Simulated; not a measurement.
# KLi$_{6}$BiO$_{6}$: reading a single point

```
CELL_PARAMETERS angstrom
4.27507 2.46821 2.47008
-4.27507 2.46821 2.47008
0.00000 -4.93642 2.47008
ATOMIC_POSITIONS crystal
Bi 0.00000 0.00000 0.00000
K 0.50000 0.50000 0.50000
O 0.27810 0.91030 0.27810
O 0.27810 0.27810 0.91030
O 0.91030 0.27810 0.27810
O 0.72190 0.08970 0.72190
O 0.08970 0.72190 0.72190
O 0.72190 0.72190 0.08970
Li 0.65490 0.34510 0.00000
Li 0.00000 0.65490 0.34510
Li 0.34510 0.00000 0.65490
Li 0.34510 0.65490 0.00000
Li 0.00000 0.34510 0.65490
Li 0.65490 0.00000 0.34510
```

Single point with PBE, no spin polarisation. Cutoff 420 eV, PAW datasets, 6×6×6 Γ-centred k mesh, fermi-dirac filling (width 0.1 eV).

Q: Is the cell too large or too small?

A: The pressure is -0.6 GPa (compression positive), so with the atoms held at these fractions the cell would first shrink.

Q: Describe some of the short contacts.

A: O–Li at 1.98 Å: least valence density 0.19 e/Å³ and ELF 0.05 there, a closed-shell (ionic or weak) contact. Bi–O at 2.15 Å: least valence density 0.67 e/Å³ and ELF 0.29 there. K–Li at 3.06 Å: least valence density 0.03 e/Å³ and ELF 0.01 there, so no covalent bond. Both are smooth PAW fields, read partly inside the augmentation spheres.

Q: Metal or insulator? Give the gap.

A: The gap is 1.64 eV, direct at the points sampled. A semilocal functional usually gives too small a gap.

Q: What is the character of the valence top and the conduction bottom?

A: Within 0.7 eV of the edges, the states project mainly on O p (97 %) below the gap and on O p (61 %) and Bi s (21 %) above it.

Q: Is it stable against the elements?

A: -1.69 eV an atom against the elements' usual phases (free molecules for gases, crystals otherwise, with no correction for O₂ or N₂), so it is bound against them; other compounds may still compete. Relaxing would lower it.

Origin: a database entry at a rescaled volume. 

The run behind this (14 atoms in its input) took 2.3 min on one thread of Arm Neoverse V1, with a peak memory of 0.61 GiB. Command: `dft run input.yaml --threads 1 --pin off --max-ram 2560MiB --backend cpu --events-out ev --progress --plain --runs-dir out`. The host was shared, so the time is rough. The program was a development build.
